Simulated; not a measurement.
Simulated. Plane-wave DFT: an element X is put into a periodic supercell of the crystal below and the atoms relax. X is one of the candidates, and is told by the neutral defect's formation energy over the elements (uncorrected), its moments where the run had spin, and its relaxed neighbours, eight at most.

```
cell
1.0
     3.5846    0.0000    0.0000
     0.0000    3.5846    0.0000
     0.0000    0.0000    6.9759
Gd Co C
2 2 2
Direct
  0.0000 0.0000 0.7500
  0.0000 0.0000 0.2500
  0.5000 0.5000 0.0000
  0.5000 0.5000 0.5000
  0.5000 0.0000 0.5000
  0.0000 0.5000 0.0000
```

| quantity | value |
| --- | --- |
| host atoms in supercell | 24 |
| functional | PBEsol |
| wave cutoff | 420 eV |
| k mesh | 3, 3, 3 |
| k shift | 0, 0, 0 mesh steps |
| gaussian smearing | 0.05 eV |
| start displacement | 0 angstrom |
| electrons started on | no chosen atoms |
| candidate elements | Mg, Al, P, Mn, Y, Bi |
| found formation energy | 2.591 eV |
| found moment change of cell | -7.87 muB |
| found absolute moment of cell | 51.74 muB |
| found largest move from host sites | 0.181 angstrom |
| found added atom moment | 0.01 muB |

| supercell vector | supercell times a (host cell vectors) | supercell times b (host cell vectors) | supercell times c (host cell vectors) |
| --- | --- | --- | --- |
| A | 0 | -2 | 0 |
| B | -2 | 0 | 0 |
| C | 1 | 1 | -1 |

| change element | change kind | change place a (host cell vectors) | change place b (host cell vectors) | change place c (host cell vectors) |
| --- | --- | --- | --- | --- |
| X | on Gd | 0 | 0 | -0.25 |

| found neighbour element | found neighbour distance (angstrom) |
| --- | --- |
| C | 2.345 |
| C | 2.345 |
| C | 2.345 |
| C | 2.345 |
| Co | 2.93 |
| Co | 2.93 |
| Co | 2.93 |
| Co | 2.93 |

Which element is X?

Al.

Caveats: Gd without a U keeps its half-filled shell, but its 4f levels lie too near the Fermi level; the atoms kept the symmetry of the start, so a distorted state could lie lower; open f or d shells may hold a state above the lowest; the supercell is small.

Wall-clock times: PBEsol single point (24 atoms), 11 s; PBEsol cell relaxation (6 atoms), 31 s; PBEsol relaxation (24 atoms), 82 s. They ran on 8 threads of Intel Xeon 6975P-C (Granite Rapids). Launch command: `dft run input.yaml --threads 8 --pin off --max-ram 14336MiB --backend cpu --events-out ev --progress --plain --runs-dir out`. The times give a sense of scale, and aren't a controlled comparison. The machines were shared, so the times are rough. The program was a development build.
